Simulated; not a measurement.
GdIn (P4/mmm); start Gd1↑ Gd2↓; anisotropy by the force theorem.

```xyz
4
Lattice="0.0000 0.0000 3.6400 3.8300 0.0000 0.0000 0.0000 7.6600 0.0000" Properties=species:S:1:pos:R:3 pbc="T T T"
Gd    0.0000    0.0000    0.0000
Gd    0.0000    3.8300    0.0000
In    1.9150    1.9150    1.8200
In    1.9150    5.7450    1.8200
```

The source of the geometry is a structure as deposited in COD, repeated to hold the magnetic orders; atoms and cell stay fixed.

Functional, mesh and filling: PBE, 8×8×4 k mesh, Fermi–Dirac smearing of 0.05 eV. PAW means the program on its default frozen-core files. Site moments are integrated in spheres about the atoms. Start moments (μB): Gd1 7.1, Gd2 -7.1.

Iteration by iteration:

```json
{"iteration": "1", "Harris–Foulkes energy less the last (meV)": "4794.893", "density residual (eV)": "2.7e+00", "M (μB)": "0.0000", "∫|m| (μB)": "15.4936"}
{"iteration": "2", "Harris–Foulkes energy less the last (meV)": "12349.982", "density residual (eV)": "7.3e-01", "M (μB)": "0.0000", "∫|m| (μB)": "14.1682"}
{"iteration": "3", "Harris–Foulkes energy less the last (meV)": "5610.640", "density residual (eV)": "1.2e+00", "M (μB)": "0.0000", "∫|m| (μB)": "15.0789"}
{"iteration": "4", "Harris–Foulkes energy less the last (meV)": "3382.046", "density residual (eV)": "4.3e-01", "M (μB)": "0.0000", "∫|m| (μB)": "14.9547"}
{"iteration": "5", "Harris–Foulkes energy less the last (meV)": "1680.259", "density residual (eV)": "1.6e-02", "M (μB)": "0.0000", "∫|m| (μB)": "14.8072"}
{"iteration": "6", "Harris–Foulkes energy less the last (meV)": "816.908", "density residual (eV)": "2.0e-02", "M (μB)": "0.0000", "∫|m| (μB)": "14.7497"}
{"iteration": "7", "Harris–Foulkes energy less the last (meV)": "405.782", "density residual (eV)": "7.4e-03", "M (μB)": "0.0000", "∫|m| (μB)": "14.8475"}
{"iteration": "8", "Harris–Foulkes energy less the last (meV)": "205.115", "density residual (eV)": "5.0e-03", "M (μB)": "0.0000", "∫|m| (μB)": "14.8358"}
{"iteration": "9", "Harris–Foulkes energy less the last (meV)": "103.346", "density residual (eV)": "9.7e-05", "M (μB)": "0.0000", "∫|m| (μB)": "14.8169"}
{"iteration": "10", "Harris–Foulkes energy less the last (meV)": "51.022", "density residual (eV)": "3.5e-04", "M (μB)": "0.0000", "∫|m| (μB)": "14.8310"}
{"iteration": "11", "Harris–Foulkes energy less the last (meV)": "26.341", "density residual (eV)": "5.8e-04", "M (μB)": "0.0000", "∫|m| (μB)": "14.8397"}
{"iteration": "12", "Harris–Foulkes energy less the last (meV)": "13.825", "density residual (eV)": "5.3e-06", "M (μB)": "0.0000", "∫|m| (μB)": "14.8373"}
{"iteration": "13", "Harris–Foulkes energy less the last (meV)": "6.932", "density residual (eV)": "9.9e-06", "M (μB)": "0.0000", "∫|m| (μB)": "14.8372"}
{"iteration": "14", "Harris–Foulkes energy less the last (meV)": "3.518", "density residual (eV)": "7.6e-06", "M (μB)": "0.0000", "∫|m| (μB)": "14.8403"}
{"iteration": "15", "Harris–Foulkes energy less the last (meV)": "-0.065", "density residual (eV)": "1.1e-04", "M (μB)": "0.0000", "∫|m| (μB)": "14.8400"}
{"iteration": "16", "Harris–Foulkes energy less the last (meV)": "-0.015", "density residual (eV)": "9.2e-05", "M (μB)": "0.0000", "∫|m| (μB)": "14.8477"}
{"iteration": "17", "Harris–Foulkes energy less the last (meV)": "-0.004", "density residual (eV)": "2.2e-05", "M (μB)": "0.0000", "∫|m| (μB)": "14.8465"}
{"iteration": "18", "Harris–Foulkes energy less the last (meV)": "0.000", "density residual (eV)": "3.1e-07", "M (μB)": "0.0000", "∫|m| (μB)": "14.8453"}
{"iteration": "19", "Harris–Foulkes energy less the last (meV)": "0.000", "density residual (eV)": "9.3e-09", "M (μB)": "0.0000", "∫|m| (μB)": "14.8450"}
```

Site moments (μB): Gd1 7.13, Gd2 -7.13, In3 0.00, In4 0.00. Cell moment 0.00 μB.

Without U a semilocal functional puts the f levels too near the Fermi level, which can change moments and the order of magnetic states; site and cell moments are spin moments. The runs typed with the search for lower states off end where their start leads. With open f shells a run can end in a state that isn't the lowest. The magnetic state is the one that this cell and start allow. It needn't be the compound's measured order, which may need a larger cell or be absent.

Cost: the run behind this (4 atoms in its input) took 7.4 min (wall time) on 2 threads of Arm Neoverse N1, with a peak memory of 2.4 GiB. Command: `dft run input.yaml --threads 2 --pin off --max-ram 6144MiB --backend cpu --events-out ev --progress --plain --runs-dir out`. The host was shared with other jobs. The program was a development build.
